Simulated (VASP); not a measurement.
# GaSe (R3m) in VASP: notebook, part 2 of 2

VASP 6.6.1. Earlier steps stand in the parts before.

## Step 3: Relaxation of cell and atoms, PBE

This run uses another cell than the first one, of 27.93 Å³/atom, 1.041 times its volume.

The input, INCAR:

```
SYSTEM = GaSe
ALGO = Normal
EDIFF = 1E-7
EDIFFG = -0.005
ENCUT = 300
GGA = PE
IBRION = 2
ISIF = 3
ISMEAR = 0
LASPH = .TRUE.
LCHARG = .FALSE.
LREAL = .FALSE.
LWAVE = .FALSE.
NELM = 80
NSW = 90
PREC = Accurate
SIGMA = 0.03
```

The input, KPOINTS:

```
k-points
0
G
  5 5 4
  0 0 0
```

The input, POSCAR:

```
GaSe                                    
1.0
    1.9124210883      1.1041368301      8.8193350422
   -1.9124210883      1.1041368301      8.8193350422
    0.0000000000     -2.2082736603      8.8193350422
  Ga              Se            
     2     2
Direct
     0.9531243738937956    0.9531243738937956    0.9531243738937956
     0.0465429020502869    0.0465429020502869    0.0465429020502869
     0.2420214988068464    0.2420214988068464    0.2420214988068464
     0.4243112252490679    0.4243112252490679    0.4243112252490679
```

Potentials or basis: VASP PAW PBE potentials, release 64 (Ga, Se).

The run is started by

```
> cat potpaw_PBE.64/Ga/POTCAR potpaw_PBE.64/Se/POTCAR > POTCAR
> mpirun -np 1 vasp_std > vasp.out
```

OUTCAR:

```text
SYSTEM = GaSe
   EDIFF = 1E-7
   EDIFFG = -0.005
   ENCUT = 300
   GGA = PE
   IBRION = 2
   ISIF = 3
   ISMEAR = 0
   LASPH = .TRUE.
   LREAL = .FALSE.
   NELM = 80
   NSW = 90
   PREC = Accurate

 ion  position               nearest neighbor table
   1  0.953  0.953  0.953-   2 2.47   3 2.50   3 2.50   3 2.50
   2  0.047  0.047  0.047-   1 2.47   4 2.50   4 2.50   4 2.50
   3  0.242  0.242  0.242-   1 2.50   1 2.50   1 2.50
   4  0.424  0.424  0.424-   2 2.50   2 2.50   2 2.50

  LATTYP: Found a trigonal (rhomboedric) cell.
 ALAT       =     9.0915973924
 COS(alpha) =     0.9115054240

  Lattice vectors:

 A1 = (   1.9124210883,   1.1041368301,   8.8193350422)
 A2 = (  -1.9124210883,   1.1041368301,   8.8193350422)
 A3 = (   0.0000000000,  -2.2082736603,   8.8193350422)

Analysis of symmetry for initial positions (statically):
=====================================================================
 Subroutine PRICEL returns:
 Original cell was already a primitive cell.

 Routine SETGRP: Setting up the symmetry group for a
 trigonal (rhombohedral) supercell.

 Subroutine GETGRP returns: Found  6 space group operations
 (whereof  6 operations were pure point group operations)
 out of a pool of 12 trial point group operations.

The static configuration has the point symmetry C_3v.

Analysis of symmetry for dynamics (positions and initial velocities):
=====================================================================
 Subroutine PRICEL returns:
 Original cell was already a primitive cell.

 Routine SETGRP: Setting up the symmetry group for a
 trigonal (rhombohedral) supercell.

 Subroutine GETGRP returns: Found  6 space group operations
 (whereof  6 operations were pure point group operations)
 out of a pool of 12 trial point group operations.

The dynamic configuration has the point symmetry C_3v.

 Subroutine INISYM returns: Found  6 space group operations
 (whereof  6 operations are pure point group operations),
 and found     1 'primitive' translations
[... 173 lines left out ...]

------------------------ aborting loop because EDIFF is reached ----------------------------------------

  FORCE on cell =-STRESS in cart. coord.  units (eV):
  Direction    XX          YY          ZZ          XY          YZ          ZX
  --------------------------------------------------------------------------------------
  -------------------------------------------------------------------------------------
  Total        0.0051732      0.0051732      0.0343509      0.0000000     -0.0000000      0.0000000
  in kB        0.0741784      0.0741784      0.4925551      0.0000000     -0.0000000      0.0000000
  external PRESSURE =       0.2136373 kB  Pullay stress =       0.0000000 kB
[... 95 lines left out ...]
  FREE ENERGIE OF THE ION-ELECTRON SYSTEM (eV)
  ---------------------------------------------------
  free  energy   TOTEN  =       -15.2231275613 eV

  energy  without entropy=      -15.2231275613  energy(sigma->0) =      -15.22312756

[... ionic steps 4 to 18 ...]

--------------------------------------- Ionic step       19  -------------------------------------------

 number of electron      17.9999999 magnetization

------------------------ aborting loop because EDIFF is reached ----------------------------------------
[... 71 lines left out ...]
--------------------------------------- Ionic step       21  -------------------------------------------

 number of electron      18.0000001 magnetization

 Free energy of the ion-electron system (eV)
  ---------------------------------------------------
  ext. energy  EPLUGINS =         0.00000000
  ---------------------------------------------------
  free energy    TOTEN  =       -15.22381797 eV

  energy without entropy =      -15.22381797  energy(sigma->0) =      -15.22381797

 E-fermi :   0.9494     XC(G=0):  -8.0638

 val. band max:        0.7693723460   @ k =   0.4000   0.4000   0.5000
 cond. band min:       2.5886763075   @ k =   0.0000   0.0000   0.0000
 fundamental gap:      1.8193039614
 Fermi energy:         0.9494330423

 k-point     1 :       0.0000    0.0000    0.0000
  band No.  band energies     occupation
      1     -12.6570      2.00000
      2     -12.4890      2.00000
      3      -5.4795      2.00000
      4      -2.6362      2.00000
      5      -0.1233      2.00000
      6      -0.1233      2.00000
      7      -0.0183      2.00000
      8      -0.0183      2.00000
      9       0.0874      2.00000
     10       2.5887      0.00000
     11       3.3161      0.00000
     12       5.1821      0.00000
     13       5.1821      0.00000
[... 354 lines left out ...]
  band No.  band energies     occupation
      1     -11.5911      2.00000
      2     -11.5166      2.00000
      3      -6.0156      2.00000
      4      -5.0366      2.00000
      5      -2.5193      2.00000
      6      -1.3509      2.00000
      7      -1.1252      2.00000
      8      -1.1164      2.00000
      9      -0.6345      2.00000
     10       2.7147      0.00000
     11       2.7951      0.00000
     12       4.8920      0.00000
     13       5.0836      0.00000

 [... further k-points ...]
[... 5 lines left out ...]
  --------------------------------------------------------------------------------------
  -------------------------------------------------------------------------------------
  Total       -0.0081076     -0.0081076      0.0014433      0.0000000     -0.0000000      0.0000000
  in kB       -0.1136004     -0.1136004      0.0202222      0.0000000     -0.0000000      0.0000000
  external PRESSURE =      -0.0689928 kB  Pullay stress =       0.0000000 kB
[... 19 lines left out ...]
  FREE ENERGIE OF THE ION-ELECTRON SYSTEM (eV)
  ---------------------------------------------------
  free  energy   TOTEN  =       -15.2238179715 eV

  energy  without entropy=      -15.2238179715  energy(sigma->0) =      -15.22381797

 reached required accuracy - stopping structural energy minimisation
```

OSZICAR:

```text
N       E                     dE             d eps       ncg     rms          rms(c)
DAV:   1     0.581887856439E+02    0.58189E+02   -0.49585E+03   858   0.710E+02
DAV:   2    -0.104944211738E+02   -0.68683E+02   -0.65620E+02  1093   0.143E+02
DAV:   3    -0.154312989424E+02   -0.49369E+01   -0.49061E+01  1098   0.431E+01
[... 188 lines left out ...]
DAV:   1    -0.152238206525E+02   -0.28062E-05   -0.11598E-03   858   0.197E-01    0.155E-02
DAV:   2    -0.152238198840E+02    0.76854E-06   -0.58116E-05   888   0.449E-02    0.704E-03
DAV:   3    -0.152238185923E+02    0.12917E-05   -0.26927E-06  1008   0.103E-02    0.433E-03
DAV:   4    -0.152238179801E+02    0.61227E-06   -0.17787E-06   948   0.767E-03    0.150E-03
DAV:   5    -0.152238179715E+02    0.85304E-08   -0.19156E-07   792   0.273E-03
  21 F= -.15223818E+02 E0= -.15223818E+02  d E =-.383601E-03
```

Wall time 21 min (1 thread of Intel Xeon Platinum 8259CL at 2.50GHz (Skylake/Cascade Lake), shared host); peak memory 0.4 GiB.

What came out:

```yaml
Free_energy: -15.2238 eV
Relaxed_volume: 28.59 Å³/atom
Relaxed_cell: a = 9.293 Å, b = 9.293 Å, c = 9.293 Å, α = 23.75°, β = 23.75°, γ = 23.75°
Space_group_after_relaxing_to_0.05_Å: R3m (No. 160)
Energy_gained_by_relaxing: 0.2 meV/atom
Ionic_steps: 21
Pressure_after_relaxing: 0.0 GPa
Largest_force_after_relaxing: 0.004 eV/Å
Band_gap_on_the_k_mesh: 1.82 eV, indirect (least direct gap 2.01 eV)
```

Forces on the atoms (eV/Å):
```
Ga   0.000  0.000 -0.003
Ga   0.000  0.000 -0.004
Se   0.000  0.000  0.003
Se   0.000  0.000  0.004
```

The path:
| step | energy change (eV) | largest force (eV/Å) | pressure (GPa) | volume (Å³) |
| --- | --- | --- | --- | --- |
| 1 | 0.0000 | 0.0050 | 0.02 | 111.74 |
| 2 | 0.0000 | 0.0084 | 0.00 | 111.80 |
| 3 | 0.0000 | 0.0128 | -0.02 | 111.85 |
| 4 | 0.0000 | 0.0127 | -0.02 | 111.86 |
| 5 | 0.0000 | 0.0124 | -0.01 | 111.88 |
| 6 | -0.0001 | 0.0157 | 0.00 | 111.94 |
| 7 | -0.0001 | 0.0321 | 0.03 | 112.05 |
| 8 | -0.0001 | 0.0225 | 0.01 | 111.98 |
| 9 | -0.0001 | 0.0218 | 0.01 | 111.99 |
| 10 | -0.0001 | 0.0194 | 0.02 | 112.03 |
| 11 | -0.0002 | 0.0146 | 0.02 | 112.09 |
| 12 | -0.0002 | 0.0152 | 0.03 | 112.22 |
| 13 | -0.0003 | 0.0196 | 0.04 | 112.47 |
| 14 | -0.0003 | 0.0574 | 0.07 | 112.97 |
| 15 | -0.0003 | 0.0331 | 0.05 | 112.66 |
| 16 | -0.0004 | 0.0307 | 0.05 | 112.77 |
| 17 | -0.0005 | 0.0234 | 0.03 | 113.09 |
| 18 | -0.0007 | 0.0124 | 0.01 | 113.74 |
| 19 | -0.0006 | 0.0196 | -0.03 | 115.05 |
| 20 | -0.0007 | 0.0051 | -0.01 | 114.38 |
| 21 | -0.0007 | 0.0043 | -0.01 | 114.35 |

Final structure:
```yaml
crystal:
  lattice:
    - [1.91228, 1.10406, 9.02671]
    - [-1.91228, 1.10406, 9.02671]
    - [0.00000, -2.20812, 9.02671]
  atoms:
    - { symbol: Ga, position: [0.95421, 0.95421, 0.95421] }
    - { symbol: Ga, position: [0.04547, 0.04547, 0.04547] }
    - { symbol: Se, position: [0.24410, 0.24410, 0.24410] }
    - { symbol: Se, position: [0.42222, 0.42222, 0.42222] }
```

Levels at points of the mesh, in eV from the valence-band top:
```
           k point  band 7  band 8  band 9  band 10  band 11  band 12
(0.00, 0.00, 0.00)   -0.79   -0.79   -0.68     1.82     2.55     4.41
(0.00, 0.00, 0.50)   -1.93   -1.87   -1.53     1.89     2.09     4.20
```

Caveat: the k mesh is coarse (spacing up to 0.48 Å⁻¹), so the values aren't converged; an odd mesh through Γ misses points on the zone boundary, where band edges often lie.
